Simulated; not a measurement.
# BaCd: pressure against volume

BaCd, Pm-3m, a = 4.264 Å. The structure is a Materials Project entry; whether it is the stable form wasn't checked. The program: PBE, PAW, 420 eV, Γ-centred 10×10×10 mesh on 2 atoms, Gaussian smearing 0.10 eV; no spin polarisation. Symmetry fixes shape and atoms, so the cell is only scaled; pressure is positive in compression.

```tsv
V (Å³/atom)	P (GPa)
34.123	?
35.286	2.26
36.450	1.39
37.613	0.64
38.776	0.00
39.940	-0.55
41.103	-1.02
42.654	-1.55
```

Q: Take V0 = 38.776 Å³/atom, fit the third-order Birch–Murnaghan form to the other rows, and predict the missing pressure.

A: With the Eulerian strain f = ½[(V0/V)^(2/3) − 1] and y = P/[3f(1 + 2f)^(5/2)], the form is the line y = B0 + 1.5 B0 (B0′ − 4) f. Rows (f, y): 0.03245, 19.84; 0.02105, 19.85; 0.01025, 19.78; -0.00976, 19.73; -0.01905, 19.67; -0.03078, 19.68. Means f = 0.0006933, y = 19.758; Σ(Δf)² = 0.003004, ΣΔfΔy = 0.009172; the slope is their ratio. y = 19.76 + 3.053 f GPa, so B0 = 19.8 GPa and B0′ = 4 + 2 × (3.053)/(3 × 19.76) = 4.10. At V = 34.123, f = 0.04448, y = 19.896 and P = 3.29 GPa. The run gave 3.30 GPa, so the fit is 0.01 GPa too low, a small miss on the scale of the series.

Wall time of the runs with 2 atoms in the input, where recorded: PBE single point (7 runs), 4.3 to 5.5 s each on one thread (processor not recorded); PBE cell relaxation, 11 s on 2 threads of Arm Neoverse V1. Each time covers all that its run computed. Some hosts were shared, so the times are rough. The program was a development build.
